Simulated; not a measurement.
# InTe: biaxial against axial strain

This session takes InTe and sets out to map the energy over biaxial and axial strain.

Program: an electronic-structure code. Level of theory: DFT LDA, scalar-relativistic, plane waves, PAW. These are calculated values, not measurements.

## 1. The starting structure

Symmetry: Pm-3m, No. 221, cubic system. Conventional cell: a = 3.610 Å, b = 3.610 Å, c = 3.610 Å, α = 90.00°, β = 90.00°, γ = 90.00°. In (site symmetry m-3m) has 8 Te at 3.13 Å as nearest neighbours. Te (site symmetry m-3m) is surrounded by 8 In at 3.13 Å.

Coordinates:

```
In Te
1.0
     3.61000    0.00000    0.00000
     0.00000    3.61000    0.00000
     0.00000    0.00000    3.61000
In Te
1 1
Cartesian
  0.0000 0.0000 0.0000
  1.8050 1.8050 1.8050
```

Source of the structure: the Crystallography Open Database.

## 2. Quick check of gap, pressure and forces

File input.yaml:

```yaml
crystal:
  lattice:
    - [3.61, 0.0, 0.0]
    - [0.0, 3.61, 0.0]
    - [0.0, 0.0, 3.61]
  atoms:
    - { symbol: In, position: [0.0, 0.0, 0.0] }
    - { symbol: Te, position: [0.5, 0.5, 0.5] }
basis:
  ecutwfc: 420
kpoints:
  mp_grid: { grid: [6, 6, 6] }
hamiltonian:
  xc: lda
scf:
  occupations: { method: gaussian, width: 0.1 }
output:
  forces: true
  stress: true
  eigenvalues: true
```

On the command line:

```console
> dft run input.yaml --threads 1 --pin off --max-ram 1228MiB --backend cpu --events-out ev --progress --plain --runs-dir out
```

Standard output, shortened:

```text
Warning: RAYON_NUM_THREADS=1 ignored (pool sized by the plan → 1); use --threads N
[...]
Pseudopotentials: kind: paw
Pseudopotential: In, paw, valence charge 13, recommended cutoff 420 eV (normal), In.paw
Pseudopotential: Te, paw, valence charge 16, recommended cutoff 420 eV (normal), Te.paw
Functional definition: SPW92
[...]
Crystal: 2 atoms, lattice volume = 47.046 Å³
Basis set: ecut = 420 eV, 925 PW (Γ)
Bands: 19, of which v1, the nominal top of the filled ones, is band 15 counted from 1 (14 counted from 0)
Symmetry: 48 space group operations
Space group: Pm-3m (ITA 221), of the structure as read, at distance tolerance 3.6e-5 Å
k-points: 20 of 216
[...]
SCF iter   1: F=—  HF=-12284.423895 eV  |F-HF|=—  |Δ(HF+E_count)|=         —  Δρ=7.24e-3  dr2=1.38e-2  ethr=1.77e-3  ⟨swp⟩=6.2  Hψ=1959  notcnv=0
[...]
SCF iter   7: F=-12284.416268 eV  HF=-12284.416268 eV  |F-HF|=5.70e-9  |Δ(HF+E_count)|=   1.57e-7  Δρ=4.27e-6  dr2=8.84e-9  ethr=3.45e-10  ⟨swp⟩=6.7  Hψ=1762  notcnv=0
[...]
SCF converged after 7 iterations
Free energy (F): -12284.416268 eV
[...]
E sigma→0 (E₀):  -12284.412265 eV
Entropy (-TS):   -0.008006 eV (-4.003 meV/atom)
Fermi energy:    12.844045 eV
[...]
--- Forces (eV/Å), atoms counted from 1 ---
  atom   1  In     0.00000000    -0.00000000    -0.00000000
  atom   2  Te     0.00000000     0.00000000     0.00000000
[...]
--- Stress (GPa, compression-positive) ---
        7.230762       0.000000       0.000000
        0.000000       7.230762       0.000000
        0.000000       0.000000       7.230762
  P = ⅓ Tr σ = 7.2308 GPa (72.308 kbar)
--- Band table (eV; the first three rows and the last of 20) ---
  k-point 0: bands = ["-24.1815", "-24.1815", "-24.1680", "-24.1680", "-24.1680", "-1.7630", "-1.7630", "-1.5808", "-1.5808", "-1.5808", "-0.9166", "10.1137", "11.0142", "11.0142", "11.0142", "16.7120", "16.7120", "21.4679", "21.4679"]
[...]
```

Run time: 1.8 s. Hardware: 1 thread of an x86-64 CPU, shared host; peak memory 0.36 GiB.

No relaxation comes first: the listed cell is the starting point.

## 3. Zero of the scan

Changes to input.yaml since step 2:

```diff
@@ -11,3 +11,3 @@
 kpoints:
-  mp_grid: { grid: [6, 6, 6] }
+  mp_grid: { grid: [14, 14, 14] }
 hamiltonian:
@@ -15,3 +15,3 @@
 scf:
-  occupations: { method: gaussian, width: 0.1 }
+  occupations: { method: gaussian, width: 0.15 }
 output:
```

On the command line:

```console
> dft run input.yaml --threads 1 --pin off --max-ram 1228MiB --backend cpu --events-out ev --progress --plain --runs-dir out
```

Standard output, shortened:

```text
Warning: RAYON_NUM_THREADS=1 ignored (pool sized by the plan → 1); use --threads N
[...]
Pseudopotentials: kind: paw
Pseudopotential: In, paw, valence charge 13, recommended cutoff 420 eV (normal), In.paw
Pseudopotential: Te, paw, valence charge 16, recommended cutoff 420 eV (normal), Te.paw
Functional definition: SPW92
[...]
Crystal: 2 atoms, lattice volume = 47.046 Å³
Basis set: ecut = 420 eV, 925 PW (Γ)
Bands: 19, of which v1, the nominal top of the filled ones, is band 15 counted from 1 (14 counted from 0)
Symmetry: 48 space group operations
Space group: Pm-3m (ITA 221), of the structure as read, at distance tolerance 3.6e-5 Å
k-points: 120 of 2744
[...]
SCF iter   1: F=—  HF=-12284.411775 eV  |F-HF|=—  |Δ(HF+E_count)|=         —  Δρ=7.01e-3  dr2=1.26e-2  ethr=1.77e-3  ⟨swp⟩=5.5  Hψ=11247  notcnv=0
[...]
SCF iter   7: F=-12284.404904 eV  HF=-12284.404904 eV  |F-HF|=1.62e-9  |Δ(HF+E_count)|=   8.90e-8  Δρ=3.00e-6  dr2=2.07e-9  ethr=3.45e-10  ⟨swp⟩=6.3  Hψ=9821  notcnv=0
[...]
SCF converged after 7 iterations
Free energy (F): -12284.404904 eV
[...]
E sigma→0 (E₀):  -12284.399705 eV
Entropy (-TS):   -0.010397 eV (-5.199 meV/atom)
Fermi energy:    12.799900 eV
[...]
--- Forces (eV/Å), atoms counted from 1 ---
  atom   1  In     0.00000000    -0.00000000     0.00000000
  atom   2  Te     0.00000000    -0.00000000    -0.00000000
[...]
--- Stress (GPa, compression-positive) ---
        7.759165      -0.000000       0.000000
        0.000000       7.759165       0.000000
        0.000000       0.000000       7.759165
  P = ⅓ Tr σ = 7.7592 GPa (77.592 kbar)
--- Band table (eV; the first three rows and the last of 120) ---
  k-point 0: bands = ["-24.0840", "-24.0840", "-24.0709", "-24.0709", "-24.0709", "-1.8247", "-1.8247", "-1.6421", "-1.6421", "-1.6421", "-0.8829", "10.1080", "11.0417", "11.0417", "11.0417", "16.7192", "16.7192", "21.4659", "21.4659"]
[...]
```

It took 7.3 s on 1 thread of an x86-64 CPU, shared host; peak memory 0.44 GiB.

The reference gives a free energy of -12284.4049 eV, pressure 7.76 GPa, largest force 0.000 eV/Å and gap on the mesh none (metal).

## 4. The scan: biaxial against axial strain

The cell is strained by p along both x and y and by q along z, with fractional coordinates fixed.

## 5. Point p = -0.050, q = -0.050

Changes to input.yaml since step 3:

```diff
@@ -2,5 +2,5 @@
   lattice:
-    - [3.61, 0.0, 0.0]
-    - [0.0, 3.61, 0.0]
-    - [0.0, 0.0, 3.61]
+    - [3.4295, 0.0, 0.0]
+    - [0.0, 3.4295, 0.0]
+    - [0.0, 0.0, 3.4295]
   atoms:
```

On the command line:

```console
> dft run input.yaml --threads 1 --pin off --max-ram 1228MiB --backend cpu --events-out ev --progress --plain --runs-dir out
```

Standard output, shortened:

```text
Warning: RAYON_NUM_THREADS=1 ignored (pool sized by the plan → 1); use --threads N
[...]
Pseudopotentials: kind: paw
Pseudopotential: In, paw, valence charge 13, recommended cutoff 420 eV (normal), In.paw
Pseudopotential: Te, paw, valence charge 16, recommended cutoff 420 eV (normal), Te.paw
Functional definition: SPW92
[...]
Crystal: 2 atoms, lattice volume = 40.336 Å³
Basis set: ecut = 420 eV, 751 PW (Γ)
Bands: 19, of which v1, the nominal top of the filled ones, is band 15 counted from 1 (14 counted from 0)
Symmetry: 48 space group operations
Space group: Pm-3m (ITA 221), of the structure as read, at distance tolerance 3.4e-5 Å
k-points: 120 of 2744
[...]
SCF iter   1: F=—  HF=-12283.739164 eV  |F-HF|=—  |Δ(HF+E_count)|=         —  Δρ=7.81e-3  dr2=1.37e-2  ethr=1.77e-3  ⟨swp⟩=5.4  Hψ=11447  notcnv=0
[...]
SCF iter   6: F=-12283.732962 eV  HF=-12283.732962 eV  |F-HF|=2.35e-8  |Δ(HF+E_count)|=   2.34e-8  Δρ=8.11e-6  dr2=3.13e-8  ethr=3.45e-10  ⟨swp⟩=6.9  Hψ=11055  notcnv=0
[...]
SCF converged after 6 iterations
Free energy (F): -12283.732962 eV
[...]
E sigma→0 (E₀):  -12283.728714 eV
Entropy (-TS):   -0.008496 eV (-4.248 meV/atom)
Fermi energy:    15.860230 eV
[...]
--- Forces (eV/Å), atoms counted from 1 ---
  atom   1  In    -0.00000000     0.00000000     0.00000000
  atom   2  Te     0.00000000    -0.00000000     0.00000000
[...]
--- Stress (GPa, compression-positive) ---
       26.728509       0.000000       0.000000
       -0.000000      26.728509       0.000000
        0.000000       0.000000      26.728509
  P = ⅓ Tr σ = 26.7285 GPa (267.285 kbar)
--- Band table (eV; the first three rows and the last of 120) ---
  k-point 0: bands = ["-21.3973", "-21.3973", "-21.3713", "-21.3713", "-21.3713", "0.7191", "0.8066", "0.8066", "1.0995", "1.0995", "1.0995", "13.6638", "13.6638", "13.6638", "13.8894", "19.4908", "19.4908", "25.8973", "25.8973"]
[...]
```

Wall time 7.1 s (1 thread of an x86-64 CPU, shared host); peak memory 0.43 GiB.

## 6. Point p = -0.050, q = 0.000

Changes to input.yaml since step 5:

```diff
@@ -4,3 +4,3 @@
     - [0.0, 3.4295, 0.0]
-    - [0.0, 0.0, 3.4295]
+    - [0.0, 0.0, 3.61]
   atoms:
```

On the command line:

```console
> dft run input.yaml --threads 1 --pin off --max-ram 1228MiB --backend cpu --events-out ev --progress --plain --runs-dir out
```

Standard output, shortened:

```text
[...]
SCF converged after 7 iterations
Free energy (F): -12284.014202 eV
[...]
E sigma→0 (E₀):  -12284.009408 eV
Entropy (-TS):   -0.009589 eV (-4.794 meV/atom)
Fermi energy:    14.798743 eV
[...]
--- Forces (eV/Å), atoms counted from 1 ---
  atom   1  In    -0.00000000     0.00000000     0.00000000
  atom   2  Te     0.00000000     0.00000000     0.00000000
[...]
--- Stress (GPa, compression-positive) ---
       20.787083       0.000000       0.000000
        0.000000      20.787083       0.000000
        0.000000       0.000000      16.268741
  P = ⅓ Tr σ = 19.2810 GPa (192.810 kbar)
--- Band table (eV; the first three rows and the last of 288) ---
  k-point 0: bands = ["-22.3524", "-22.3256", "-22.3242", "-22.3120", "-22.3120", "-0.1190", "-0.0786", "0.1528", "0.1528", "0.1639", "0.1735", "12.0847", "12.4613", "13.0989", "13.0989", "18.3846", "18.7693", "24.0517", "24.4482"]
[...]
```

Wall time 17 s (1 thread of an x86-64 CPU, shared host); peak memory 0.49 GiB.

## 7. p = -0.050, q = 0.050

Changes to input.yaml since step 6:

```diff
@@ -4,3 +4,3 @@
     - [0.0, 3.4295, 0.0]
-    - [0.0, 0.0, 3.61]
+    - [0.0, 0.0, 3.7905]
   atoms:
```

On the command line:

```console
> dft run input.yaml --threads 1 --pin off --max-ram 1228MiB --backend cpu --events-out ev --progress --plain --runs-dir out
```

Standard output, shortened:

```text
Warning: RAYON_NUM_THREADS=1 ignored (pool sized by the plan → 1); use --threads N
[...]
Pseudopotentials: kind: paw
Pseudopotential: In, paw, valence charge 13, recommended cutoff 420 eV (normal), In.paw
Pseudopotential: Te, paw, valence charge 16, recommended cutoff 420 eV (normal), Te.paw
Functional definition: SPW92
[...]
Crystal: 2 atoms, lattice volume = 44.582 Å³
Basis set: ecut = 420 eV, 873 PW (Γ)
Bands: 19, of which v1, the nominal top of the filled ones, is band 15 counted from 1 (14 counted from 0)
Symmetry: 16 space group operations
Space group: P4/mmm (ITA 123), of the structure as read, at distance tolerance 3.5e-5 Å
k-points: 288 of 2744
[...]
SCF iter   1: F=—  HF=-12284.186033 eV  |F-HF|=—  |Δ(HF+E_count)|=         —  Δρ=7.52e-3  dr2=1.27e-2  ethr=1.77e-3  ⟨swp⟩=5.3  Hψ=26455  notcnv=0
[...]
SCF iter   7: F=-12284.179498 eV  HF=-12284.179498 eV  |F-HF|=2.99e-9  |Δ(HF+E_count)|=   1.18e-7  Δρ=3.86e-6  dr2=3.41e-9  ethr=3.45e-10  ⟨swp⟩=6.7  Hψ=24933  notcnv=0
[...]
SCF converged after 7 iterations
Free energy (F): -12284.179498 eV
[...]
E sigma→0 (E₀):  -12284.173671 eV
Entropy (-TS):   -0.011654 eV (-5.827 meV/atom)
Fermi energy:    13.842298 eV
[...]
--- Forces (eV/Å), atoms counted from 1 ---
  atom   1  In    -0.00000000    -0.00000000     0.00000000
  atom   2  Te     0.00000000     0.00000000     0.00000000
[...]
--- Stress (GPa, compression-positive) ---
       15.769115       0.000000       0.000000
        0.000000      15.769115       0.000000
        0.000000       0.000000       9.206763
  P = ⅓ Tr σ = 13.5817 GPa (135.817 kbar)
--- Band table (eV; the first three rows and the last of 288) ---
  k-point 0: bands = ["-23.2541", "-23.2272", "-23.2181", "-23.2114", "-23.2114", "-0.9365", "-0.8697", "-0.6760", "-0.6760", "-0.6446", "-0.3672", "10.7282", "11.0552", "12.5692", "12.5692", "17.5499", "18.1219", "22.4777", "23.0691"]
[...]
```

It took 15 s on 1 thread of an x86-64 CPU, shared host; peak memory 0.53 GiB.

## 8. At p = 0.000, q = -0.050

Changes to input.yaml since step 7:

```diff
@@ -2,5 +2,5 @@
   lattice:
-    - [3.4295, 0.0, 0.0]
-    - [0.0, 3.4295, 0.0]
-    - [0.0, 0.0, 3.7905]
+    - [3.61, 0.0, 0.0]
+    - [0.0, 3.61, 0.0]
+    - [0.0, 0.0, 3.4295]
   atoms:
```

On the command line:

```console
> dft run input.yaml --threads 1 --pin off --max-ram 1228MiB --backend cpu --events-out ev --progress --plain --runs-dir out
```

Standard output, shortened:

```text
[...]
SCF converged after 7 iterations
Free energy (F): -12284.239397 eV
[...]
E sigma→0 (E₀):  -12284.233805 eV
Entropy (-TS):   -0.011184 eV (-5.592 meV/atom)
Fermi energy:    13.776566 eV
[...]
--- Forces (eV/Å), atoms counted from 1 ---
  atom   1  In     0.00000000    -0.00000000     0.00000000
  atom   2  Te     0.00000000    -0.00000000     0.00000000
[...]
--- Stress (GPa, compression-positive) ---
       12.021451       0.000000       0.000000
        0.000000      12.021451       0.000000
        0.000000       0.000000      14.952783
  P = ⅓ Tr σ = 12.9986 GPa (129.986 kbar)
--- Band table (eV; the first three rows and the last of 288) ---
  k-point 0: bands = ["-23.2530", "-23.2236", "-23.2236", "-23.2148", "-23.2022", "-0.9993", "-0.9496", "-0.7681", "-0.7477", "-0.7477", "-0.3743", "11.2170", "11.5536", "11.5536", "12.5523", "17.3634", "17.9301", "22.6500", "22.6500"]
[...]
```

Wall time 16 s (1 thread of an x86-64 CPU, shared host); peak memory 0.53 GiB.

## 9. At p = 0.000, q = 0.050

Changes to input.yaml since step 8:

```diff
@@ -4,3 +4,3 @@
     - [0.0, 3.61, 0.0]
-    - [0.0, 0.0, 3.4295]
+    - [0.0, 0.0, 3.7905]
   atoms:
```

On the command line:

```console
> dft run input.yaml --threads 1 --pin off --max-ram 1228MiB --backend cpu --events-out ev --progress --plain --runs-dir out
```

Standard output, shortened:

```text
[...]
SCF converged after 7 iterations
Free energy (F): -12284.477404 eV
[...]
E sigma→0 (E₀):  -12284.470964 eV
Entropy (-TS):   -0.012879 eV (-6.440 meV/atom)
Fermi energy:    11.936851 eV
[...]
--- Forces (eV/Å), atoms counted from 1 ---
  atom   1  In     0.00000000    -0.00000000     0.00000000
  atom   2  Te     0.00000000     0.00000000     0.00000000
[...]
--- Stress (GPa, compression-positive) ---
        4.993954       0.000000       0.000000
        0.000000       4.993954       0.000000
        0.000000       0.000000       2.461804
  P = ⅓ Tr σ = 4.1499 GPa (41.499 kbar)
--- Band table (eV; the first three rows and the last of 288) ---
  k-point 0: bands = ["-24.8770", "-24.8638", "-24.8513", "-24.8481", "-24.8481", "-2.6102", "-2.5787", "-2.4376", "-2.4376", "-2.4265", "-1.3607", "8.9886", "9.7559", "10.5686", "10.5686", "15.7968", "16.1422", "19.9716", "20.2917"]
[...]
```

Run time: 17 s. Hardware: 1 thread of an x86-64 CPU, shared host; peak memory 0.55 GiB.

## 10. Point p = 0.050, q = -0.050

Changes to input.yaml since step 9:

```diff
@@ -2,5 +2,5 @@
   lattice:
-    - [3.61, 0.0, 0.0]
-    - [0.0, 3.61, 0.0]
-    - [0.0, 0.0, 3.7905]
+    - [3.7905, 0.0, 0.0]
+    - [0.0, 3.7905, 0.0]
+    - [0.0, 0.0, 3.4295]
   atoms:
```

On the command line:

```console
> dft run input.yaml --threads 1 --pin off --max-ram 1228MiB --backend cpu --events-out ev --progress --plain --runs-dir out
```

Standard output, shortened:

```text
[...]
SCF converged after 6 iterations
Free energy (F): -12284.456109 eV
[...]
E sigma→0 (E₀):  -12284.450352 eV
Entropy (-TS):   -0.011513 eV (-5.756 meV/atom)
Fermi energy:    12.025160 eV
[...]
--- Forces (eV/Å), atoms counted from 1 ---
  atom   1  In     0.00000000     0.00000000     0.00000000
  atom   2  Te     0.00000000     0.00000000     0.00000000
[...]
--- Stress (GPa, compression-positive) ---
        4.006127       0.000000       0.000000
        0.000000       4.006127       0.000000
        0.000000       0.000000       6.004839
  P = ⅓ Tr σ = 4.6724 GPa (46.724 kbar)
--- Band table (eV; the first three rows and the last of 288) ---
  k-point 0: bands = ["-24.8781", "-24.8436", "-24.8436", "-24.8050", "-24.7988", "-2.5878", "-2.5026", "-2.3908", "-2.3595", "-2.3595", "-1.3596", "8.8762", "9.7749", "9.7749", "11.5539", "15.5635", "16.7008", "19.8181", "19.8181"]
[...]
```

Run time: 13 s. Hardware: 1 thread of an x86-64 CPU, shared host; peak memory 0.56 GiB.

## 11. At p = 0.050, q = 0.000

Changes to input.yaml since step 10:

```diff
@@ -4,3 +4,3 @@
     - [0.0, 3.7905, 0.0]
-    - [0.0, 0.0, 3.4295]
+    - [0.0, 0.0, 3.61]
   atoms:
```

On the command line:

```console
> dft run input.yaml --threads 1 --pin off --max-ram 1228MiB --backend cpu --events-out ev --progress --plain --runs-dir out
```

Standard output, shortened:

```text
Warning: RAYON_NUM_THREADS=1 ignored (pool sized by the plan → 1); use --threads N
[...]
Pseudopotentials: kind: paw
Pseudopotential: In, paw, valence charge 13, recommended cutoff 420 eV (normal), In.paw
Pseudopotential: Te, paw, valence charge 16, recommended cutoff 420 eV (normal), Te.paw
Functional definition: SPW92
[...]
Crystal: 2 atoms, lattice volume = 51.868 Å³
Basis set: ecut = 420 eV, 997 PW (Γ)
Bands: 19, of which v1, the nominal top of the filled ones, is band 15 counted from 1 (14 counted from 0)
Symmetry: 16 space group operations
Space group: P4/mmm (ITA 123), of the structure as read, at distance tolerance 3.7e-5 Å
k-points: 288 of 2744
[...]
SCF iter   1: F=—  HF=-12284.527071 eV  |F-HF|=—  |Δ(HF+E_count)|=         —  Δρ=6.73e-3  dr2=1.39e-2  ethr=1.77e-3  ⟨swp⟩=5.5  Hψ=26448  notcnv=0
[...]
SCF iter   7: F=-12284.519761 eV  HF=-12284.519761 eV  |F-HF|=2.68e-9  |Δ(HF+E_count)|=   7.37e-8  Δρ=3.16e-6  dr2=5.56e-9  ethr=3.45e-10  ⟨swp⟩=6.5  Hψ=25070  notcnv=0
[...]
SCF converged after 7 iterations
Free energy (F): -12284.519761 eV
[...]
E sigma→0 (E₀):  -12284.512778 eV
Entropy (-TS):   -0.013966 eV (-6.983 meV/atom)
Fermi energy:    11.103953 eV
[...]
--- Forces (eV/Å), atoms counted from 1 ---
  atom   1  In     0.00000000     0.00000000     0.00000000
  atom   2  Te     0.00000000    -0.00000000     0.00000000
[...]
--- Stress (GPa, compression-positive) ---
        0.741738       0.000000       0.000000
        0.000000       0.741738       0.000000
        0.000000       0.000000       2.030592
  P = ⅓ Tr σ = 1.1714 GPa (11.714 kbar)
--- Band table (eV; the first three rows and the last of 288) ---
  k-point 0: bands = ["-25.6126", "-25.5938", "-25.5938", "-25.5762", "-25.5697", "-3.3670", "-3.3337", "-3.2199", "-3.2085", "-3.2085", "-1.8152", "7.9911", "9.3154", "9.3154", "10.1105", "14.9872", "15.4451", "18.8299", "18.8299"]
[...]
```

It took 17 s on 1 thread of an x86-64 CPU, shared host; peak memory 0.56 GiB.

## 12. All points together

Energy above the undisturbed cell in meV/atom; points alike by symmetry are filled in, and a dash was not computed:

| p \ q | -0.050 | -0.025 | 0.000 | 0.025 | 0.050 |
| --- | --- | --- | --- | --- | --- |
| -0.050 | 336.0 | – | 195.4 | – | 112.7 |
| -0.025 | – | – | – | – | – |
| 0.000 | 82.8 | – | 0.0 | – | -36.3 |
| 0.025 | – | – | – | – | – |
| 0.050 | -25.6 | – | -57.4 | – | – |

Pressure in GPa:

| p \ q | -0.050 | -0.025 | 0.000 | 0.025 | 0.050 |
| --- | --- | --- | --- | --- | --- |
| -0.050 | 26.7 | – | 19.3 | – | 13.6 |
| -0.025 | – | – | – | – | – |
| 0.000 | 13.0 | – | 7.8 | – | 4.1 |
| 0.025 | – | – | – | – | – |
| 0.050 | 4.7 | – | 1.2 | – | – |

## 13. What came out

| quantity | value |
| --- | --- |
| highest point | 336.0 meV/atom at (p, q) = (-0.050, -0.050) |
| lowest point away from the origin | -57.4 meV/atom at (0.050, 0.000) |

What this shows: Of the points run, the lowest is (0.050, 0.000), 57.4 meV/atom below the undisturbed cell, which was taken as given and not relaxed at this level. Spin-orbit coupling is left out for Te.
